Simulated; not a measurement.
# SiRh: further runs on the relaxed cell, part 3 of 3

The task, for SiRh: relax it again with other functionals.

DFT PBE, scalar-relativistic, plane waves, PAW. The steps go on from the part before. Steps at another level of theory say so in their titles or inputs.

### 4 Relaxing with LDA

input.yaml

```yaml
crystal:
  lattice:
    - [4.7180039178, 0.0, 0.0]
    - [0.0, 4.7180039178, 0.0]
    - [0.0, 0.0, 4.7180039178]
  atoms:
    - { symbol: Si, position: [0.1581130063, 0.3418869937, 0.6581130063] }
    - { symbol: Si, position: [0.3418869937, 0.6581130063, 0.1581130063] }
    - { symbol: Si, position: [0.6581130063, 0.1581130063, 0.3418869937] }
    - { symbol: Si, position: [0.8418869937, 0.8418869937, 0.8418869937] }
    - { symbol: Rh, position: [0.8477321484, 0.6522678516, 0.3477321484] }
    - { symbol: Rh, position: [0.6522678516, 0.3477321484, 0.8477321484] }
    - { symbol: Rh, position: [0.3477321484, 0.8477321484, 0.6522678516] }
    - { symbol: Rh, position: [0.1522678516, 0.1522678516, 0.1522678516] }
basis:
  ecutwfc: 420
kpoints:
  mp_grid: { grid: [8, 8, 8] }
hamiltonian:
  xc: lda
scf:
  occupations: { method: gaussian, width: 0.1 }
output:
  forces: true
  stress: true
  eigenvalues: true
relax:
  adjacent_minimum: "off"
  f_tol: 0.005
  max_steps: 50
  cell: { stress_tol: 0.05 }
```

On the command line:

```bash
> dft run input.yaml --threads 2 --pin off --max-ram 5120MiB --backend cpu --events-out ev --progress --plain --runs-dir out
```

What it wrote:

```text
Warning: RAYON_NUM_THREADS=2 ignored (pool sized by the plan → 2); use --threads N
Engine: dft, aarch64-unknown-linux-gnu
Pseudopotentials: kind: paw
Pseudopotential: Si, paw, valence charge 4, recommended cutoff 420 eV (normal), Si.paw
Pseudopotential: Rh, paw, valence charge 17, recommended cutoff 420 eV (normal), Rh.paw
Functional definition: SPW92
  exchange = slater_x
  correlation = pw_c
Crystal: 8 atoms, lattice volume = 105.021 Å³
Basis set: ecut = 420 eV, 2103 PW (Γ)
Bands: 51, of which v1, the nominal top of the filled ones, is band 42 counted from 1 (41 counted from 0)
Symmetry: 12 space group operations
Space group: P213 (ITA 198), of the structure as read, at distance tolerance 4.7e-5 Å
k-points: 45 of 512 (time reversal used)
Non-local potential: Si, projectors of the file, l = 0: 2, l = 1: 2, l = 2: 2
Non-local potential: Rh, projectors of the file, l = 0: 3, l = 1: 2, l = 2: 2, l = 3: 1
PAW form: soft (Blöchl's): semilocal exchange-correlation on the pseudo side does not see the compensation charge
PAW frozen core: Si, regenerated for the run's functional, and the local potential with it (the file was generated under x = pbe(κ = 0.804, μ = 0.2195149727645171), c = pbe(β = 0.06672455060314922))
PAW frozen core: Rh, regenerated for the run's functional, and the local potential with it (the file was generated under x = pbe(κ = 0.804, μ = 0.2195149727645171), c = pbe(β = 0.06672455060314922))
PAW one-centre angular grid: Si, 110 points (default); XC on 64 Gauss nodes
PAW one-centre angular grid: Rh, 590 points (default); XC on 64 Gauss nodes
Initial density: superposition of atomic densities (neutral atoms: chi_scale 0, normalization atom), corrected by the library's trained network
Initial wavefunctions: pseudopotential atomic-orbital guess
Functional: x = slater, c = lda
SCF iter   1: F=—  HF=-27556.061908 eV  |F-HF|=—  |Δ(HF+E_count)|=         —  Δρ=9.35e-3  dr2=4.03e-2  ethr=1.77e-3  ⟨swp⟩=7.0  Hψ=8905  notcnv=0  defer=4
preconditioner: auto → Kerker (q_TF=auto, 2.629 Å⁻¹)  [metal: Δε(μ)=0.012 eV  Ē_g=7.357 eV  σ=0.100 eV  W_gap=0.07  n_scr=26 (ndim 8)  ℏωp=26.1 eV  f_vac=0.000  D(μ)=0.94/eV (n_scr^D=0)]
SCF iter   2: F=—  HF=-27556.056321 eV  |F-HF|=—  |Δ(HF+E_count)|=   5.59e-3  Δρ=4.87e-3  dr2=9.37e-3  ethr=4.80e-5  ⟨swp⟩=1.8  Hψ=3168  notcnv=0  defer=5
SCF iter   3: F=—  HF=-27556.054775 eV  |F-HF|=—  |Δ(HF+E_count)|=   1.55e-3  Δρ=6.32e-4  dr2=3.30e-4  ethr=1.12e-5  ⟨swp⟩=2.0  Hψ=2937  notcnv=0  defer=5
SCF iter   4: F=—  HF=-27556.054715 eV  |F-HF|=—  |Δ(HF+E_count)|=   5.92e-5  Δρ=1.61e-4  dr2=2.14e-5  ethr=3.93e-7  ⟨swp⟩=2.1  Hψ=3267  notcnv=0  defer=5
SCF iter   5: F=—  HF=-27556.054701 eV  |F-HF|=—  |Δ(HF+E_count)|=   1.48e-5  Δρ=3.89e-5  dr2=2.05e-6  ethr=2.55e-8  ⟨swp⟩=2.4  Hψ=3651  notcnv=0  defer=5
SCF iter   6: F=-27556.054700 eV  HF=-27556.054700 eV  |F-HF|=2.65e-8  |Δ(HF+E_count)|=   5.22e-7  Δρ=6.46e-6  dr2=4.47e-8  ethr=1.19e-10  ⟨swp⟩=8.0  Hψ=10631  notcnv=0
SCF 1 converged in 6 iterations: F = -27556.054700 eV  dr2 = 4.47e-8
relax step   1: F+E_penalty+E_count = -27556.05470006 eV  Δ(F+E_penalty+E_count) = +0.000e0 eV  max|allowed force component| = 4.670e-2 eV/Å  Δτ_max = 0.0000 Å  P = -11.004 GPa  Ω = 105.021 Å³  (6 SCF iters, dr2 threshold 1.00e-7 eV, accepted)
Crystal: 8 atoms, lattice volume = 99.129 Å³
Basis set: ecut = 420 eV, 1935 PW (Γ)
Initial density: handed on by an earlier stage of this run
Initial wavefunctions: those handed on with the density
iter 1 solved again at ethr=1.09e-4 eV; its pass at ethr=3.10e-3 eV (dr2=9.13e-2 eV) is discarded
SCF iter   1: F=—  HF=-27556.241469 eV  |F-HF|=—  |Δ(HF+E_count)|=         —  Δρ=8.24e-3  dr2=9.76e-2  ethr=1.09e-4  ⟨swp⟩=1.2  Hψ=10246  notcnv=0
preconditioner: auto → Kerker (q_TF=auto, 2.654 Å⁻¹)  [metal: Δε(μ)=0.016 eV  Ē_g=7.825 eV  σ=0.100 eV  W_gap=0.09  n_scr=26 (ndim 8)  ℏωp=26.9 eV  f_vac=0.000  D(μ)=0.86/eV (n_scr^D=0)]
SCF iter   2: F=—  HF=-27556.224718 eV  |F-HF|=—  |Δ(HF+E_count)|=   1.68e-2  Δρ=3.86e-3  dr2=2.12e-2  ethr=1.09e-4  ⟨swp⟩=1.0  Hψ=2295  notcnv=0
SCF iter   3: F=—  HF=-27556.220565 eV  |F-HF|=—  |Δ(HF+E_count)|=   4.15e-3  Δρ=7.69e-4  dr2=4.24e-4  ethr=2.52e-5  ⟨swp⟩=2.0  Hψ=2986  notcnv=0
SCF iter   4: F=—  HF=-27556.220474 eV  |F-HF|=—  |Δ(HF+E_count)|=   9.04e-5  Δρ=1.33e-4  dr2=2.61e-5  ethr=5.05e-7  ⟨swp⟩=2.8  Hψ=3931  notcnv=0
iter 5 did not close the SCF: its close was put off for the readings that it lacked (scf_convergence_deferred on its scf_iter line)
SCF iter   5: F=-27556.220469 eV  HF=-27556.220469 eV  |F-HF|=3.25e-7  |Δ(HF+E_count)|=   5.15e-6  Δρ=2.51e-5  dr2=5.72e-7  ethr=3.11e-8  ⟨swp⟩=2.0  Hψ=3304  notcnv=0
SCF iter   6: F=-27556.220469 eV  HF=-27556.220469 eV  |F-HF|=8.09e-9  |Δ(HF+E_count)|=   1.90e-7  Δρ=4.27e-6  dr2=1.87e-8  ethr=6.81e-10  ⟨swp⟩=4.0  Hψ=9001  notcnv=0
SCF 2 converged in 6 iterations: F = -27556.220469 eV  dr2 = 1.87e-8
relax step   2: F+E_penalty+E_count = -27556.22046881 eV  Δ(F+E_penalty+E_count) = -1.658e-1 eV  max|allowed force component| = 2.934e-2 eV/Å  Δτ_max = 0.0026 Å  P = +2.896 GPa  Ω = 99.129 Å³  energy of the carried Pulay correction = +2.739e-3 eV  (6 SCF iters, dr2 threshold 8.00e-7 eV, accepted)
Crystal: 8 atoms, lattice volume = 100.302 Å³
iter 1 solved again at ethr=4.38e-6 eV; its pass at ethr=3.10e-3 eV (dr2=3.68e-3 eV) is discarded
SCF iter   1: F=—  HF=-27556.230594 eV  |F-HF|=—  |Δ(HF+E_count)|=         —  Δρ=1.67e-3  dr2=4.04e-3  ethr=4.38e-6  ⟨swp⟩=1.0  Hψ=9970  notcnv=0
preconditioner: auto → Kerker (q_TF=auto, 2.649 Å⁻¹)  [metal: Δε(μ)=0.016 eV  Ē_g=7.750 eV  σ=0.100 eV  W_gap=0.09  n_scr=26 (ndim 8)  ℏωp=26.7 eV  f_vac=0.000  D(μ)=0.89/eV (n_scr^D=0)]
SCF iter   2: F=—  HF=-27556.229898 eV  |F-HF|=—  |Δ(HF+E_count)|=   6.96e-4  Δρ=8.00e-4  dr2=9.06e-4  ethr=4.38e-6  ⟨swp⟩=1.0  Hψ=2295  notcnv=0
SCF iter   3: F=—  HF=-27556.229719 eV  |F-HF|=—  |Δ(HF+E_count)|=   1.79e-4  Δρ=1.58e-4  dr2=1.81e-5  ethr=1.08e-6  ⟨swp⟩=2.0  Hψ=2980  notcnv=0
SCF iter   4: F=—  HF=-27556.229724 eV  |F-HF|=—  |Δ(HF+E_count)|=   5.54e-6  Δρ=3.01e-5  dr2=1.26e-6  ethr=2.15e-8  ⟨swp⟩=2.5  Hψ=3861  notcnv=0
iter 5 did not close the SCF: its close was put off for the readings that it lacked (scf_convergence_deferred on its scf_iter line)
SCF iter   5: F=-27556.229724 eV  HF=-27556.229724 eV  |F-HF|=2.06e-8  |Δ(HF+E_count)|=   2.38e-7  Δρ=5.84e-6  dr2=3.28e-8  ethr=1.50e-9  ⟨swp⟩=2.0  Hψ=3298  notcnv=0
SCF iter   6: F=-27556.229724 eV  HF=-27556.229724 eV  |F-HF|=4.51e-10  |Δ(HF+E_count)|=   9.87e-9  Δρ=9.66e-7  dr2=9.97e-10  ethr=3.91e-11  ⟨swp⟩=1.9  Hψ=6383  notcnv=0
SCF 3 converged in 6 iterations: F = -27556.229724 eV  dr2 = 9.97e-10
relax step   3: F+E_penalty+E_count = -27556.22972386 eV  Δ(F+E_penalty+E_count) = -9.255e-3 eV  max|allowed force component| = 1.406e-2 eV/Å  Δτ_max = 0.0019 Å  P = -0.261 GPa  Ω = 100.302 Å³  energy of the carried Pulay correction = +2.181e-3 eV  (6 SCF iters, dr2 threshold 8.00e-7 eV, accepted)
Crystal: 8 atoms, lattice volume = 100.210 Å³
iter 1 solved again at ethr=5.98e-8 eV; its pass at ethr=3.10e-3 eV (dr2=5.02e-5 eV) is discarded
SCF iter   1: F=—  HF=-27556.229967 eV  |F-HF|=—  |Δ(HF+E_count)|=         —  Δρ=2.31e-4  dr2=5.40e-5  ethr=5.98e-8  ⟨swp⟩=2.0  Hψ=9675  notcnv=0
preconditioner: auto → Kerker (q_TF=auto, 2.649 Å⁻¹)  [metal: Δε(μ)=0.016 eV  Ē_g=7.752 eV  σ=0.100 eV  W_gap=0.09  n_scr=26 (ndim 8)  ℏωp=26.7 eV  f_vac=0.000  D(μ)=0.89/eV (n_scr^D=0)]
SCF iter   2: F=—  HF=-27556.229958 eV  |F-HF|=—  |Δ(HF+E_count)|=   8.79e-6  Δρ=1.20e-4  dr2=1.35e-5  ethr=5.98e-8  ⟨swp⟩=1.0  Hψ=2295  notcnv=0
SCF iter   3: F=—  HF=-27556.229955 eV  |F-HF|=—  |Δ(HF+E_count)|=   3.06e-6  Δρ=1.90e-5  dr2=3.89e-7  ethr=1.61e-8  ⟨swp⟩=2.4  Hψ=3271  notcnv=0
iter 4 did not close the SCF: its close was put off for the readings that it lacked (scf_convergence_deferred on its scf_iter line)
SCF iter   4: F=-27556.229955 eV  HF=-27556.229955 eV  |F-HF|=7.70e-9  |Δ(HF+E_count)|=   1.08e-7  Δρ=3.48e-6  dr2=1.36e-8  ethr=4.63e-10  ⟨swp⟩=2.6  Hψ=3348  notcnv=0
iter 5 did not close the SCF: its close was put off for the readings that it lacked (scf_convergence_deferred on its scf_iter line)
SCF iter   5: F=-27556.229955 eV  HF=-27556.229955 eV  |F-HF|=5.02e-10  |Δ(HF+E_count)|=   4.36e-9  Δρ=1.17e-6  dr2=8.99e-10  ethr=1.62e-11  ⟨swp⟩=2.0  Hψ=3458  notcnv=0
SCF iter   6: F=-27556.229955 eV  HF=-27556.229955 eV  |F-HF|=1.82e-11  |Δ(HF+E_count)|=  2.04e-10  Δρ=4.09e-7  dr2=7.16e-11  ethr=1.07e-12  ⟨swp⟩=1.0  Hψ=6103  notcnv=0
SCF 4 converged in 6 iterations: F = -27556.229955 eV  dr2 = 7.16e-11
relax step   4: F+E_penalty+E_count = -27556.22995457 eV  Δ(F+E_penalty+E_count) = -2.307e-4 eV  max|allowed force component| = 1.165e-2 eV/Å  Δτ_max = 0.0011 Å  P = -0.026 GPa  Ω = 100.210 Å³  energy of the carried Pulay correction = +2.225e-3 eV  (6 SCF iters, dr2 threshold 1.70e-7 eV, accepted)
Crystal: 8 atoms, lattice volume = 100.189 Å³
iter 1 solved again at ethr=2.11e-7 eV; its pass at ethr=3.10e-3 eV (dr2=1.77e-4 eV) is discarded
SCF iter   1: F=—  HF=-27556.230182 eV  |F-HF|=—  |Δ(HF+E_count)|=         —  Δρ=6.01e-4  dr2=1.88e-4  ethr=2.11e-7  ⟨swp⟩=2.2  Hψ=8984  notcnv=0
preconditioner: auto → Kerker (q_TF=auto, 2.649 Å⁻¹)  [metal: Δε(μ)=0.017 eV  Ē_g=7.753 eV  σ=0.100 eV  W_gap=0.10  n_scr=26 (ndim 8)  ℏωp=26.8 eV  f_vac=0.000  D(μ)=0.89/eV (n_scr^D=0)]
SCF iter   2: F=—  HF=-27556.230156 eV  |F-HF|=—  |Δ(HF+E_count)|=   2.59e-5  Δρ=3.38e-4  dr2=6.41e-5  ethr=2.11e-7  ⟨swp⟩=1.0  Hψ=2295  notcnv=0
SCF iter   3: F=—  HF=-27556.230137 eV  |F-HF|=—  |Δ(HF+E_count)|=   1.86e-5  Δρ=3.80e-5  dr2=1.76e-6  ethr=7.63e-8  ⟨swp⟩=2.0  Hψ=3444  notcnv=0
SCF iter   4: F=—  HF=-27556.230129 eV  |F-HF|=—  |Δ(HF+E_count)|=   8.27e-6  Δρ=1.22e-5  dr2=9.70e-8  ethr=2.10e-9  ⟨swp⟩=2.3  Hψ=3365  notcnv=0
iter 5 did not close the SCF: its close was put off for the readings that it lacked (scf_convergence_deferred on its scf_iter line)
SCF iter   5: F=-27556.230129 eV  HF=-27556.230129 eV  |F-HF|=1.91e-9  |Δ(HF+E_count)|=   2.57e-8  Δρ=2.88e-6  dr2=4.72e-9  ethr=1.15e-10  ⟨swp⟩=2.0  Hψ=3466  notcnv=0
SCF iter   6: F=-27556.230129 eV  HF=-27556.230129 eV  |F-HF|=9.09e-11  |Δ(HF+E_count)|=  9.64e-10  Δρ=9.76e-7  dr2=3.78e-10  ethr=5.62e-12  ⟨swp⟩=2.0  Hψ=7904  notcnv=0
SCF 5 converged in 6 iterations: F = -27556.230129 eV  dr2 = 3.78e-10
relax step   5: F+E_penalty+E_count = -27556.23012893 eV  Δ(F+E_penalty+E_count) = -1.744e-4 eV  max|allowed force component| = 5.652e-5 eV/Å  Δτ_max = 0.0040 Å  P = +0.001 GPa  Ω = 100.189 Å³  energy of the carried Pulay correction = +2.235e-3 eV  (6 SCF iters, dr2 threshold 8.48e-9 eV, accepted)
Initial wavefunctions: pseudopotential atomic-orbital guess (no wavefunctions were taken with the density)
iter 1 solved again at ethr=2.76e-7 eV; its pass at ethr=3.10e-3 eV (dr2=2.32e-4 eV) is discarded
SCF iter   1: F=—  HF=-27556.228149 eV  |F-HF|=—  |Δ(HF+E_count)|=         —  Δρ=7.54e-5  dr2=4.31e-7  ethr=2.76e-7  ⟨swp⟩=3.0  Hψ=14345  notcnv=0
preconditioner: auto → Kerker (q_TF=auto, 2.649 Å⁻¹)  [metal: Δε(μ)=0.017 eV  Ē_g=7.754 eV  σ=0.100 eV  W_gap=0.10  n_scr=26 (ndim 8)  ℏωp=26.8 eV  f_vac=0.000  D(μ)=0.89/eV (n_scr^D=0)]
SCF iter   2: F=—  HF=-27556.228148 eV  |F-HF|=—  |Δ(HF+E_count)|=   6.70e-7  Δρ=3.93e-5  dr2=1.20e-7  ethr=5.14e-10  ⟨swp⟩=2.1  Hψ=4019  notcnv=0
SCF iter   3: F=—  HF=-27556.228148 eV  |F-HF|=—  |Δ(HF+E_count)|=   1.48e-7  Δρ=6.45e-7  dr2=1.39e-10  ethr=1.42e-10  ⟨swp⟩=2.0  Hψ=2475  notcnv=0
iter 4 did not close the SCF: its close was put off for the readings that it lacked (scf_convergence_deferred on its scf_iter line)
SCF iter   4: F=-27556.228148 eV  HF=-27556.228148 eV  |F-HF|=2.55e-11  |Δ(HF+E_count)|=  7.28e-12  Δρ=2.16e-7  dr2=4.90e-11  ethr=1.00e-12  ⟨swp⟩=2.4  Hψ=4001  notcnv=0
iter 5 did not close the SCF: its close was put off for the readings that it lacked (scf_convergence_deferred on its scf_iter line)
SCF iter   5: F=-27556.228148 eV  HF=-27556.228148 eV  |F-HF|=1.46e-11  |Δ(HF+E_count)|=  7.28e-12  Δρ=6.12e-8  dr2=3.02e-12  ethr=1.00e-12  ⟨swp⟩=1.0  Hψ=2295  notcnv=0
iter 6 did not close the SCF: its close was put off for the readings that it lacked (scf_convergence_deferred on its scf_iter line)
SCF iter   6: F=-27556.228148 eV  HF=-27556.228148 eV  |F-HF|=1.09e-11  |Δ(HF+E_count)|=  7.28e-12  Δρ=2.58e-8  dr2=6.94e-13  ethr=1.00e-12  ⟨swp⟩=1.0  Hψ=2295  notcnv=0
iter 7 did not close the SCF: its close was put off for the readings that it lacked (scf_convergence_deferred on its scf_iter line)
SCF iter   7: F=-27556.228148 eV  HF=-27556.228148 eV  |F-HF|=0.00e0  |Δ(HF+E_count)|=  7.28e-12  Δρ=1.10e-8  dr2=1.00e-13  ethr=1.00e-12  ⟨swp⟩=1.0  Hψ=2295  notcnv=0
SCF iter   8: F=-27556.228148 eV  HF=-27556.228148 eV  |F-HF|=1.09e-11  |Δ(HF+E_count)|=  3.64e-12  Δρ=2.23e-9  dr2=3.47e-15  ethr=1.00e-12  ⟨swp⟩=1.3  Hψ=4892  notcnv=0
SCF 6 converged in 8 iterations: F = -27556.228148 eV  dr2 = 3.47e-15
relax step   6: F+E_penalty+E_count = -27556.22814803 eV  Δ(F+E_penalty+E_count) = +1.981e-3 eV  max|allowed force component| = 1.235e-4 eV/Å  Δτ_max = 0.0000 Å  P = -0.012 GPa  Ω = 100.189 Å³  stress off target by 1.23e-2 GPa  SCF on the basis re-selected at this cell (its energy is not comparable with the rows above)  (8 SCF iters)
basis re-selected at this cell: Δ(F+E_penalty+E_count) = +1.981e-3 eV, ΔP = -0.013 GPa vs the last step (what re-selecting the basis moved, of the pressure what is left beyond the Pulay correction that the steps carried, after the strain that the cell walked since its last selection, with what the two solves' SCF thresholds leave and, on support functions, any second-order correction that the steps lacked; it is no measure of the basis error at this ecutwfc). This SCF's stress stands 1.23e-2 GPa from its target on what of the cell is left free (relax.cell.stress_tol is 5.00e-2 GPa) and its largest allowed force component is 1.24e-4 eV/Å (relax.f_tol is 5.00e-3 eV/Å): within both
SCF converged after 8 iterations
Free energy (F): -27556.228148 eV
Harris-Foulkes:  -27556.228148 eV  (|F-HF|=1.09e-11)
Internal energy: -27556.223709 eV  (E = F + TS)
E sigma→0 (E₀):  -27556.225928 eV
Entropy (-TS):   -0.004439 eV (-0.555 meV/atom)
Fermi energy:    18.708088 eV
--- Per-component energies (eV) ---
  E_band       = -417.811315
  E_kinetic    = 2493.993253
  E_local      = -8311.221826  (includes V_loc(G=0)·N_el)
  E_nonlocal   = 1543.835349
  E_hartree    = 3145.145091
  E_xc         = -1117.017900
  E_vxc        = -1321.607975  (∫ρ·V_xc dr)
  E_paw        = -15803.045839  (= ΣΔE_a)
  E_vpaw       = -1113.103371  (= ΣTr[D̂ρ^β])
  E_aug_tail   = 0.003079  (compensation charges beyond the density's cutoff)
  E_ewald      = -9510.742166
  E_core_change = 2.827252  (= ΣΔE_core)
  E_smearing   = -0.004439  (= −TS)
  E_closure    = 0.000000  (closes the sum)
  Σ components = -27556.228148   (vs F -27556.228148, Δ=0.00e0)
--- Forces (eV/Å), atoms counted from 1 ---
  atom   1  Si     0.00001928    -0.00001928     0.00001928
  atom   2  Si    -0.00001928     0.00001928     0.00001928
  atom   3  Si     0.00001928     0.00001928    -0.00001928
  atom   4  Si    -0.00001928    -0.00001928    -0.00001928
  atom   5  Rh    -0.00012352     0.00012352    -0.00012352
  atom   6  Rh     0.00012352    -0.00012352    -0.00012352
  atom   7  Rh    -0.00012352    -0.00012352     0.00012352
  atom   8  Rh     0.00012352     0.00012352     0.00012352
  max |Σ_I F_I| component: 1.23e-16 eV/Å
--- Stress (GPa, compression-positive) ---
       -0.012334      -0.000000       0.000000
       -0.000000      -0.012334      -0.000000
        0.000000      -0.000000      -0.012334
  P = ⅓ Tr σ = -0.0123 GPa (-0.123 kbar)
--- Band table (eV; the first three rows and the last of 45) ---
  k-point 0: bands = ["-60.0001", "-59.9655", "-59.9655", "-59.9655", "-28.1101", "-28.1101", "-28.1101", "-28.0543", "-28.0543", "-28.0543", "-27.9711", "-27.9476", "-27.9476", "-27.8933", "-27.8933", "-27.8933", "5.5711", "9.7519", "9.7519", "9.7519", "12.7058", "12.7058", "12.7058", "13.3307", "13.3307", "13.3307", "14.0036", "14.4064", "14.4064", "14.6417", "14.6417", "14.6417", "15.7419", "15.7419", "15.7419", "17.1808", "17.1808", "17.2059", "17.2059", "17.2059", "18.7413", "18.7413", "18.7413", "21.0619", "21.0619", "21.0619", "22.2239", "22.2239", "23.1743", "23.1743", "23.1743"]
  k-point 1: bands = ["-59.9991", "-59.9695", "-59.9652", "-59.9628", "-28.1214", "-28.1121", "-28.0952", "-28.0733", "-28.0594", "-28.0298", "-27.9748", "-27.9462", "-27.9429", "-27.8963", "-27.8961", "-27.8925", "5.6854", "9.3015", "9.7934", "10.1021", "12.3526", "12.7292", "12.9115", "13.0259", "13.1905", "13.8573", "14.1136", "14.2862", "14.4257", "14.4563", "14.7318", "14.7589", "15.5933", "15.7241", "15.9232", "16.9163", "16.9452", "17.1344", "17.2451", "17.5192", "18.5065", "18.6456", "19.2101", "20.7000", "20.9558", "21.3323", "21.8897", "22.2549", "22.9920", "23.1463", "23.2212"]
  k-point 2: bands = ["-59.9962", "-59.9746", "-59.9643", "-59.9615", "-28.1273", "-28.1170", "-28.0936", "-28.0716", "-28.0686", "-28.0034", "-27.9856", "-27.9434", "-27.9318", "-27.9035", "-27.9009", "-27.8944", "6.0205", "8.7071", "9.9097", "10.3536", "11.9837", "12.6873", "12.9346", "13.0358", "13.1311", "14.0584", "14.2032", "14.2635", "14.3446", "14.6444", "14.8374", "14.8388", "15.4840", "15.7025", "16.0848", "16.4338", "16.7571", "16.9800", "17.3723", "17.5232", "18.3660", "18.3794", "19.8218", "20.4818", "20.7559", "21.3241", "21.5645", "22.3139", "23.0278", "23.1205", "23.5068"]
  k-point 44: bands = ["-59.9741", "-59.9741", "-59.9741", "-59.9741", "-28.1196", "-28.1196", "-28.1196", "-28.1196", "-27.9949", "-27.9949", "-27.9949", "-27.9949", "-27.8972", "-27.8972", "-27.8972", "-27.8972", "9.2141", "9.2141", "9.2141", "9.2141", "11.8411", "11.8411", "11.8411", "11.8411", "13.8418", "13.8418", "13.8418", "13.8418", "14.2378", "14.2378", "14.2378", "14.2378", "16.3447", "16.3447", "16.3447", "16.3447", "16.6109", "16.6109", "16.6109", "16.6109", "18.1971", "18.1971", "18.1971", "18.1971", "22.9448", "22.9448", "22.9448", "22.9448", "24.2829", "24.2829", "24.2829"]
--- Relaxed structure (5 steps of the walk, 5 accepted, 1 SCFs on fresh bases) ---
  F+E_penalty+E_count = -27556.22814803 eV   max|allowed force component| = 1.235e-4 eV/Å   (the final SCF, on the basis selected at the relaxed cell)
  cell:  # Å, volume = 100.1886 Å³
    - [4.644504299902162, -5.7777898331617076e-34, -2.8246972517679455e-33]
    - [-9.62964972193618e-34, 4.644504299902162, 1.0271626370065257e-33]
    - [-2.5679065925163142e-33, 1.0271626370065257e-33, 4.644504299902162]
  atoms:
    - { symbol: Si, position: [0.1580587149460148, 0.34194128505398524, 0.658058714946015] }
    - { symbol: Si, position: [0.34194128505398524, 0.658058714946015, 0.1580587149460148] }
    - { symbol: Si, position: [0.658058714946015, 0.1580587149460148, 0.34194128505398524] }
    - { symbol: Si, position: [0.8419412850539852, 0.8419412850539852, 0.8419412850539852] }
    - { symbol: Rh, position: [0.8469588798445705, 0.6530411201554296, 0.34695887984457047] }
    - { symbol: Rh, position: [0.6530411201554296, 0.34695887984457047, 0.8469588798445705] }
    - { symbol: Rh, position: [0.34695887984457047, 0.8469588798445705, 0.6530411201554296] }
    - { symbol: Rh, position: [0.15304112015542956, 0.15304112015542956, 0.15304112015542956] }
```

Run time: 72 s. Hardware: 2 threads of Arm Neoverse V1, shared host; peak memory 0.46 GiB.

Relaxation path:

| step | energy from step 1 (eV/cell) | largest force component (eV/Å) | pressure (GPa) | volume (Å³) |
| --- | --- | --- | --- | --- |
| 1 | 0.0000 | 0.0467 | -11.00 | 105.02 |
| 2 | -0.1658 | 0.0293 | 2.90 | 99.13 |
| 3 | -0.1750 | 0.0141 | -0.26 | 100.30 |
| 4 | -0.1753 | 0.0116 | -0.03 | 100.21 |
| 5 | -0.1754 | 0.0001 | 0.00 | 100.19 |
| 6 | -0.1734 | 0.0001 | -0.01 | 100.19 |

Step 1 is the start. Step 6 repeats the geometry before it on a plane-wave basis chosen anew for that cell, so its energy need not be comparable with the rows above.

|  | before | after | change |
| --- | --- | --- | --- |
| a (Å) | 4.718 | 4.645 | -1.6 % |
| b (Å) | 4.718 | 4.645 | -1.6 % |
| c (Å) | 4.718 | 4.645 | -1.6 % |
| volume (Å³/atom) | 13.13 | 12.52 | -4.6 % |
| shortest distance (Å) | 2.497 | 2.461 | -1.5 % |
| space group (0.01 Å) | P2_13 | P2_13 | same |

Forces and stress were held to the start's 12 operations: a distortion of lower symmetry was not tested.

### 5 One structure, several functionals

Lengths are those of the vectors of the cell that was run.

```csv
functional,a (Å),b (Å),c (Å),volume (Å³/atom),against the listed cell,gap on the mesh (eV)
PBE,4.718,4.718,4.718,13.13,+2.1 %,0.00
PBEsol,4.672,4.672,4.672,12.75,-0.9 %,0.00
PBE+D3(BJ),4.668,4.668,4.668,12.72,-1.1 %,0.00
LDA,4.645,4.645,4.645,12.52,-2.6 %,0.00
```

### 6 Conclusions

The summary covers parts 1 to 3.

The volumes rise in the order LDA, PBE+D3(BJ), PBEsol, PBE, over 4.8 %.
